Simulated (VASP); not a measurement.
# HfO2 (Fm-3m) in VASP: settings compared

Aim: see how the results for HfO2 move with the level of theory and the settings. Levels: PBE, LDA, r2SCAN, TB-mBJ. Tasks: band structure, G0W0 quasiparticle levels.

All numbers are computed with VASP 6.6.1; they aren't measurements. Logs are shortened: lines on timing, memory, paths and dates and some standing lists are left out, and cuts for length are marked.

### 1 Starting point

The structure is cubic, space group Fm-3m (No. 225). The conventional cell has a = 5.115 Å, b = 5.115 Å, c = 5.115 Å, α = 90.00°, β = 90.00°, γ = 90.00°. Hf (site symmetry m-3m) has 8 O at 2.21 Å as nearest neighbours. O (site symmetry -43m) is surrounded by 4 Hf at 2.21 Å.

Measurements of this composition are mostly on another form, of space group No. 14.

### 2 Band structure, PBE, spin-orbit coupling, no magnetisation

Input file INCAR:

```
SYSTEM = HfO2
PREC     = Accurate       ! precision mode
ENCUT    = 520            ! plane-wave cutoff, eV
EDIFF    = 1E-6           ! SCF threshold, eV
ISMEAR   = 0              ! smearing method
SIGMA    = 0.02           ! smearing width, eV
LREAL    = .False.        ! projectors in reciprocal space
LASPH    = .True.         ! aspherical terms in the spheres
NELM     = 100            ! most SCF steps
ALGO     = Fast           ! electronic algorithm
ISIF     = 2              ! what is computed and relaxed
LWAVE    = .False.        ! write WAVECAR
LCHARG   = .False.        ! write CHGCAR
MAGMOM   = 0 0 0 0 0 0 0 0 0 ! initial moments
LORBIT   = 11             ! projections on sites
LSORBIT  = .True.         ! spin-orbit coupling
GGA_COMPAT= .False.      
LMAXMIX  = 4              ! l up to which the mixer works
GGA      = PE             ! functional
KPAR     = 2
```

Input file KPOINTS:

```
Automatic mesh
0
Gamma
  8 8 8
  0 0 0
```

Input file POSCAR:

```
HfO2
1.0
    0.0000000000      2.5575000000      2.5575000000
    2.5575000000      0.0000000000      2.5575000000
    2.5575000000      2.5575000000      0.0000000000
Hf O
1 2
Direct
    0.0000000000      0.0000000000      0.0000000000
    0.7500000000      0.7500000000      0.7500000000
    0.2500000000      0.2500000000      0.2500000000
```

Input file KPOINTS_OPT:

```
path GXWKGLUWLK,UX
10
line-mode
reciprocal
 0.0000000000  0.0000000000  0.0000000000  G
 0.5000000000  0.0000000000  0.5000000000  X

 0.5000000000  0.0000000000  0.5000000000  X
 0.5000000000  0.2500000000  0.7500000000  W

 0.5000000000  0.2500000000  0.7500000000  W
 0.3750000000  0.3750000000  0.7500000000  K

 0.3750000000  0.3750000000  0.7500000000  K
 0.0000000000  0.0000000000  0.0000000000  G

 0.0000000000  0.0000000000  0.0000000000  G
 0.5000000000  0.5000000000  0.5000000000  L

 0.5000000000  0.5000000000  0.5000000000  L
 0.6250000000  0.2500000000  0.6250000000  U

 0.6250000000  0.2500000000  0.6250000000  U
 0.5000000000  0.2500000000  0.7500000000  W

 0.5000000000  0.2500000000  0.7500000000  W
 0.5000000000  0.5000000000  0.5000000000  L

 0.5000000000  0.5000000000  0.5000000000  L
 0.3750000000  0.3750000000  0.7500000000  K

 0.6250000000  0.2500000000  0.6250000000  U
 0.5000000000  0.0000000000  0.5000000000  X
```

Potentials or basis: VASP PAW PBE potentials, release 64 (Hf_pv, O).

On the command line:

```sh
cat potpaw_PBE.64/Hf_pv/POTCAR potpaw_PBE.64/O/POTCAR > POTCAR
mpirun -np 2 vasp_ncl > vasp.out
```

OUTCAR:

```text
SYSTEM = HfO2
   PREC = Accurate
   ENCUT = 520
   EDIFF = 1E-6
   ISMEAR = 0
   LREAL = .False.
   LASPH = .True.
   NELM = 100
   ISIF = 2
   LORBIT = 11
   LSORBIT = .True.
   GGA = PE

 ion  position               nearest neighbor table
   1  0.000  0.000  0.000-   2 2.21   2 2.21   2 2.21   2 2.21   3 2.21   3 2.21   3 2.21   3 2.21

   2  0.750  0.750  0.750-   1 2.21   1 2.21   1 2.21   1 2.21
   3  0.250  0.250  0.250-   1 2.21   1 2.21   1 2.21   1 2.21

  LATTYP: Found a face centered cubic cell.
 ALAT       =     5.1150000000

  Lattice vectors:

 A1 = (   0.0000000000,   2.5575000000,   2.5575000000)
 A2 = (   2.5575000000,   0.0000000000,   2.5575000000)
 A3 = (   2.5575000000,   2.5575000000,   0.0000000000)

Analysis of symmetry for initial positions (statically):
=====================================================================
 Subroutine PRICEL returns:
 Original cell was already a primitive cell.

 Routine SETGRP: Setting up the symmetry group for a
 face centered cubic supercell.

 Subroutine GETGRP returns: Found 48 space group operations
 (whereof 48 operations were pure point group operations)
 out of a pool of 48 trial point group operations.

The static configuration has the point symmetry O_h .

Analysis of symmetry for dynamics (positions and initial velocities):
=====================================================================
 Subroutine PRICEL returns:
 Original cell was already a primitive cell.

 Routine SETGRP: Setting up the symmetry group for a
 face centered cubic supercell.

 Subroutine GETGRP returns: Found 48 space group operations
 (whereof 48 operations were pure point group operations)
 out of a pool of 48 trial point group operations.

The dynamic configuration has the point symmetry O_h .

Analysis of structural, dynamic, and magnetic symmetry:
=====================================================================
 Subroutine PRICEL returns:
 Original cell was already a primitive cell.

 Routine SETGRP: Setting up the symmetry group for a
 face centered cubic supercell.

[... 966 lines left out ...]
  --------------------------------------------------------------------------------------
  -------------------------------------------------------------------------------------
  Total       -1.2188016     -1.2188016     -1.2188016      0.0000000      0.0000000      0.0000000
  in kB      -58.3669066    -58.3669066    -58.3669066      0.0000000      0.0000000      0.0000000
  external PRESSURE =     -58.3669066 kB  Pullay stress =       0.0000000 kB

 VOLUME and BASIS-vectors are now :
 -----------------------------------------------------------------------------
  energy-cutoff  :      520.00
  volume of cell :       33.46
      direct lattice vectors                 reciprocal lattice vectors
     0.000000000  2.557500000  2.557500000    -0.195503421  0.195503421  0.195503421
     2.557500000  0.000000000  2.557500000     0.195503421 -0.195503421  0.195503421
     2.557500000  2.557500000  0.000000000     0.195503421  0.195503421 -0.195503421

 POSITION                                       TOTAL-FORCE (eV/Angst)
 -----------------------------------------------------------------------------------
      0.00000      0.00000      0.00000         0.000000      0.000000      0.000000
      3.83625      3.83625      3.83625         0.000000     -0.000000      0.000000
      1.27875      1.27875      1.27875        -0.000000      0.000000     -0.000000
 -----------------------------------------------------------------------------------
    total drift:                                0.000000      0.000000      0.000000

  FREE ENERGIE OF THE ION-ELECTRON SYSTEM (eV)
  ---------------------------------------------------
  free  energy   TOTEN  =       -30.8572052830 eV

  energy  without entropy=      -30.8572052830  energy(sigma->0) =      -30.85720528

 Spin-Orbit-Coupling matrix elements

 Ion:    1  E_soc:     -1.2352590
 l=   1
     0.0000000    -0.2021227    -0.2021227
    -0.2021227     0.0000000    -0.2021227
    -0.2021227    -0.2021227     0.0000000
 l=   2
     0.0000000    -0.0009208     0.0000000    -0.0009208    -0.0028330
    -0.0009208     0.0000000    -0.0021248    -0.0009208    -0.0007083
     0.0000000    -0.0021248     0.0000000    -0.0021248     0.0000000
    -0.0009208    -0.0009208    -0.0021248     0.0000000    -0.0007083
    -0.0028330    -0.0007083     0.0000000    -0.0007083     0.0000000
 l=   3
     0.0000000     0.0000000     0.0000000     0.0000000     0.0000000     0.0000000     0.0000000
     0.0000000     0.0000000     0.0000000     0.0000000     0.0000000     0.0000000     0.0000000
     0.0000000     0.0000000     0.0000000     0.0000000     0.0000000     0.0000000     0.0000000
     0.0000000     0.0000000     0.0000000     0.0000000     0.0000000     0.0000000     0.0000000
[... 29 lines left out ...]
 l=   2
     0.0000000     0.0000000     0.0000000     0.0000000     0.0000000
     0.0000000     0.0000000     0.0000000     0.0000000     0.0000000
     0.0000000     0.0000000     0.0000000     0.0000000     0.0000000
     0.0000000     0.0000000     0.0000000     0.0000000     0.0000000
     0.0000000     0.0000000     0.0000000     0.0000000     0.0000000
 l=   3
     0.0000000     0.0000000     0.0000000     0.0000000     0.0000000     0.0000000     0.0000000
     0.0000000     0.0000000     0.0000000     0.0000000     0.0000000     0.0000000     0.0000000
     0.0000000     0.0000000     0.0000000     0.0000000     0.0000000     0.0000000     0.0000000
     0.0000000     0.0000000     0.0000000     0.0000000     0.0000000     0.0000000     0.0000000
     0.0000000     0.0000000     0.0000000     0.0000000     0.0000000     0.0000000     0.0000000
     0.0000000     0.0000000     0.0000000     0.0000000     0.0000000     0.0000000     0.0000000
     0.0000000     0.0000000     0.0000000     0.0000000     0.0000000     0.0000000     0.0000000

 total charge

# of ion       s       p       d       tot
------------------------------------------
    1        0.286   6.591   1.327   8.204
    2        1.560   3.536   0.000   5.096
    3        1.560   3.536   0.000   5.096
--------------------------------------------------
tot          3.406  13.663   1.327  18.396

 magnetization (x)

# of ion       s       p       d       tot
------------------------------------------
    1       -0.000   0.000   0.000   0.000
    2       -0.000  -0.000   0.000  -0.000
    3        0.000   0.000   0.000   0.000
--------------------------------------------------
tot         -0.000  -0.000   0.000  -0.000

 magnetization (y)

# of ion       s       p       d       tot
------------------------------------------
    1        0.000   0.000   0.000   0.000
    2       -0.000  -0.000   0.000  -0.000
    3        0.000  -0.000   0.000  -0.000
--------------------------------------------------
tot         -0.000  -0.000   0.000  -0.000

 magnetization (z)

# of ion       s       p       d       tot
------------------------------------------
    1        0.000   0.000   0.000   0.000
    2       -0.000   0.000   0.000  -0.000
    3        0.000   0.000   0.000   0.000
--------------------------------------------------
tot          0.000   0.000   0.000   0.000
```

OSZICAR:

```text
N       E                     dE             d eps       ncg     rms          rms(c)
DAV:   1     0.120099178132E+03    0.12010E+03   -0.12513E+04  1740   0.146E+03
DAV:   2    -0.299261710171E+02   -0.15003E+03   -0.14461E+03  2258   0.364E+02
DAV:   3    -0.366433652674E+02   -0.67172E+01   -0.66907E+01  2094   0.689E+01
[... 42 lines left out ...]
DAV:   9    -0.559045700780E+04   -0.63491E-07     1336
       N       E                     dE             ncg
DAV:   1     0.116000342674E+05   -0.11859E+05      780
DAV:   2     0.977801711889E+04   -0.18220E+04      954
DAV:   3     0.967907738790E+04   -0.98940E+02      930
DAV:   4     0.967715739102E+04   -0.19200E+01     1008
DAV:   5     0.967712123161E+04   -0.36159E-01      958
DAV:   6     0.967712072621E+04   -0.50539E-03     1016
DAV:   7     0.967712071099E+04   -0.15217E-04      946
DAV:   8     0.967712071043E+04   -0.56405E-06      880
```

stdout:

```text
POSCAR found type information on POSCAR HfO
 POSCAR found :  2 types and       3 ions
 scaLAPACK will be used
 LDA part: xc-table for (Slater+PW92), standard interpolation
 POSCAR, INCAR and KPOINTS ok, starting setup
 FFT: planning ... GRIDC
 FFT: planning ... GRID_SOFT
 FFT: planning ... GRID
 WAVECAR not read
 entering main loop
 Start KPOINTS_OPT (optional k-point list driver)
k-point batch [1-29\100]
k-point batch [30-58\100]
k-point batch [59-87\100]
k-point batch [88-100\100]
```

Wall time 64 s (2 MPI ranks of Intel Xeon 6975P-C (Granite Rapids), shared host); peak memory 0.29 GiB.

What came out:

```
Free energy                                           : -30.8572 eV
Pressure                                              : -5.8 GPa
Valence electrons inside the program's atomic spheres : Hf 8.20; O 5.10
```

### 3 Band structure, LDA, spin-orbit coupling, no magnetisation

INCAR, as its differences from that of step 2:

```diff
@@ -18,3 +18,3 @@
 LMAXMIX  = 4              ! l up to which the mixer works
-GGA      = PE             ! functional
+GGA      = CA             ! functional
 KPAR     = 2
```

KPOINTS is that of step 2.

POSCAR is that of step 2.

KPOINTS_OPT is that of step 2.

Potentials or basis: VASP PAW LDA potentials, release 64 (Hf_pv, O).

On the command line:

```sh
cat potpaw_LDA.64/Hf_pv/POTCAR potpaw_LDA.64/O/POTCAR > POTCAR
mpirun -np 2 vasp_ncl > vasp.out
```

OUTCAR:

```text
SYSTEM = HfO2
   PREC = Accurate
   ENCUT = 520
   EDIFF = 1E-6
   ISMEAR = 0
   LREAL = .False.
   LASPH = .True.
   NELM = 100
   ISIF = 2
   LORBIT = 11
   LSORBIT = .True.
   GGA = CA

 ion  position               nearest neighbor table
   1  0.000  0.000  0.000-   2 2.21   2 2.21   2 2.21   2 2.21   3 2.21   3 2.21   3 2.21   3 2.21

   2  0.750  0.750  0.750-   1 2.21   1 2.21   1 2.21   1 2.21
   3  0.250  0.250  0.250-   1 2.21   1 2.21   1 2.21   1 2.21

  LATTYP: Found a face centered cubic cell.
 ALAT       =     5.1150000000

  Lattice vectors:

 A1 = (   0.0000000000,   2.5575000000,   2.5575000000)
 A2 = (   2.5575000000,   0.0000000000,   2.5575000000)
 A3 = (   2.5575000000,   2.5575000000,   0.0000000000)

Analysis of symmetry for initial positions (statically):
=====================================================================
 Subroutine PRICEL returns:
 Original cell was already a primitive cell.

 Routine SETGRP: Setting up the symmetry group for a
 face centered cubic supercell.

 Subroutine GETGRP returns: Found 48 space group operations
[... 1031 lines left out ...]
    -0.0009411    -0.0009411    -0.0021932     0.0000000    -0.0007311
    -0.0029243    -0.0007311     0.0000000    -0.0007311     0.0000000
 l=   3
     0.0000000     0.0000000     0.0000000     0.0000000     0.0000000     0.0000000     0.0000000
     0.0000000     0.0000000     0.0000000     0.0000000     0.0000000     0.0000000     0.0000000
     0.0000000     0.0000000     0.0000000     0.0000000     0.0000000     0.0000000     0.0000000
     0.0000000     0.0000000     0.0000000     0.0000000     0.0000000     0.0000000     0.0000000
[... 29 lines left out ...]
 l=   2
     0.0000000     0.0000000     0.0000000     0.0000000     0.0000000
     0.0000000     0.0000000     0.0000000     0.0000000     0.0000000
     0.0000000     0.0000000     0.0000000     0.0000000     0.0000000
     0.0000000     0.0000000     0.0000000     0.0000000     0.0000000
     0.0000000     0.0000000     0.0000000     0.0000000     0.0000000
 l=   3
     0.0000000     0.0000000     0.0000000     0.0000000     0.0000000     0.0000000     0.0000000
     0.0000000     0.0000000     0.0000000     0.0000000     0.0000000     0.0000000     0.0000000
     0.0000000     0.0000000     0.0000000     0.0000000     0.0000000     0.0000000     0.0000000
     0.0000000     0.0000000     0.0000000     0.0000000     0.0000000     0.0000000     0.0000000
     0.0000000     0.0000000     0.0000000     0.0000000     0.0000000     0.0000000     0.0000000
     0.0000000     0.0000000     0.0000000     0.0000000     0.0000000     0.0000000     0.0000000
     0.0000000     0.0000000     0.0000000     0.0000000     0.0000000     0.0000000     0.0000000

 total charge

# of ion       s       p       d       tot
------------------------------------------
    1        0.290   6.606   1.357   8.253
    2        1.548   3.510   0.000   5.058
    3        1.548   3.510   0.000   5.058
--------------------------------------------------
tot          3.386  13.627   1.357  18.370

 magnetization (x)

# of ion       s       p       d       tot
------------------------------------------
    1        0.000   0.000   0.000   0.000
    2       -0.000   0.000   0.000  -0.000
    3       -0.000   0.000   0.000  -0.000
--------------------------------------------------
tot         -0.000   0.000   0.000  -0.000

 magnetization (y)

# of ion       s       p       d       tot
------------------------------------------
    1       -0.000   0.000   0.000   0.000
    2        0.000   0.000   0.000   0.000
    3        0.000   0.000   0.000   0.000
--------------------------------------------------
tot         -0.000   0.000   0.000   0.000

 magnetization (z)

# of ion       s       p       d       tot
------------------------------------------
    1        0.000   0.000   0.000   0.000
    2       -0.000   0.000   0.000  -0.000
    3       -0.000   0.000   0.000  -0.000
--------------------------------------------------
tot         -0.000   0.000   0.000  -0.000
```

Run time: 58 s. Hardware: 2 MPI ranks of Intel Xeon 6975P-C (Granite Rapids), shared host; peak memory 0.25 GiB.

Results:

* Free energy: -33.5569 eV
* Pressure: -19.2 GPa
* Valence electrons inside the program's atomic spheres: Hf 8.25; O 5.06

Caveat: so large a pressure means that the cell lies far from this level's equilibrium, or that cutoff or potentials fall short.

### 4 Band structure, r2SCAN, spin-orbit coupling, no magnetisation

INCAR, as its differences from that of step 3:

```diff
@@ -9,3 +9,3 @@
 NELM     = 100            ! most SCF steps
-ALGO     = Fast           ! electronic algorithm
+ALGO     = Normal         ! electronic algorithm
 ISIF     = 2              ! what is computed and relaxed
@@ -18,3 +18,4 @@
 LMAXMIX  = 4              ! l up to which the mixer works
-GGA      = CA             ! functional
+METAGGA  = R2SCAN         ! meta-GGA
+LMIXTAU  = .True.       
 KPAR     = 2
```

KPOINTS is that of step 3.

POSCAR is that of step 3.

KPOINTS_OPT is that of step 3.

Potentials or basis: VASP PAW PBE potentials, release 64 (Hf_pv, O).

On the command line:

```sh
cat potpaw_PBE.64/Hf_pv/POTCAR potpaw_PBE.64/O/POTCAR > POTCAR
mpirun -np 2 vasp_ncl > vasp.out
```

Wall time 5.2 min (2 MPI ranks of Intel Xeon 6975P-C (Granite Rapids), shared host); peak memory 0.33 GiB.

The run converged. Its results:

```
Free energy                                           : -69.0936 eV
Pressure                                              : -11.9 GPa
Valence electrons inside the program's atomic spheres : Hf 8.15; O 5.13
```

Caveat: the PAW data sets were made with another functional, which shifts forces and pressure a little.

### 5 Band structure, TB-mBJ, spin-orbit coupling, no magnetisation

POSCAR is that of step 4.

Input file INCAR.step1:

```
SYSTEM = HfO2
PREC     = Accurate       ! precision mode
ENCUT    = 520            ! plane-wave cutoff, eV
EDIFF    = 1E-5           ! SCF threshold, eV
ISMEAR   = 0              ! smearing method
SIGMA    = 0.02           ! smearing width, eV
LREAL    = .False.        ! projectors in reciprocal space
LASPH    = .True.         ! aspherical terms in the spheres
NELM     = 100            ! most SCF steps
ALGO     = Normal         ! electronic algorithm
ISIF     = 2              ! what is computed and relaxed
LWAVE    = .True.         ! write WAVECAR
LCHARG   = .False.        ! write CHGCAR
MAGMOM   = 0 0 0 0 0 0 0 0 0 ! initial moments
LORBIT   = 11             ! projections on sites
LSORBIT  = .True.         ! spin-orbit coupling
GGA_COMPAT= .False.      
LMAXMIX  = 4              ! l up to which the mixer works
GGA      = PE             ! functional
KPAR     = 2
```

Input file INCAR.step2:

```
SYSTEM = HfO2
PREC     = Accurate       ! precision mode
ENCUT    = 520            ! plane-wave cutoff, eV
EDIFF    = 1E-6           ! SCF threshold, eV
ISMEAR   = 0              ! smearing method
SIGMA    = 0.02           ! smearing width, eV
LREAL    = .False.        ! projectors in reciprocal space
LASPH    = .True.         ! aspherical terms in the spheres
NELM     = 100            ! most SCF steps
ALGO     = Normal         ! electronic algorithm
ISIF     = 2              ! what is computed and relaxed
LWAVE    = .False.        ! write WAVECAR
LCHARG   = .False.        ! write CHGCAR
MAGMOM   = 0 0 0 0 0 0 0 0 0 ! initial moments
LORBIT   = 11             ! projections on sites
LSORBIT  = .True.         ! spin-orbit coupling
GGA_COMPAT= .False.      
LMAXMIX  = 4              ! l up to which the mixer works
METAGGA  = MBJ            ! meta-GGA
ISTART   = 1            
KPAR     = 2
```

KPOINTS is that of step 4.

KPOINTS_OPT is that of step 4.

On the command line:

```sh
cat potpaw_PBE.64/Hf_pv/POTCAR potpaw_PBE.64/O/POTCAR > POTCAR
cp INCAR.step1 INCAR
mpirun -np 2 vasp_ncl > vasp.out
cp INCAR.step2 INCAR
mpirun -np 2 vasp_ncl > vasp.out
```

Run time: 4.8 min. Hardware: 2 MPI ranks of Intel Xeon 6975P-C (Granite Rapids), shared host; peak memory 0.31 GiB.

The run converged. Its results:

```
Valence electrons inside the program's atomic spheres : Hf 7.93; O 5.35
```

Caveat: the PAW data sets were made with another functional, which shifts forces and pressure a little.

(Continued in part 2 of 2.)
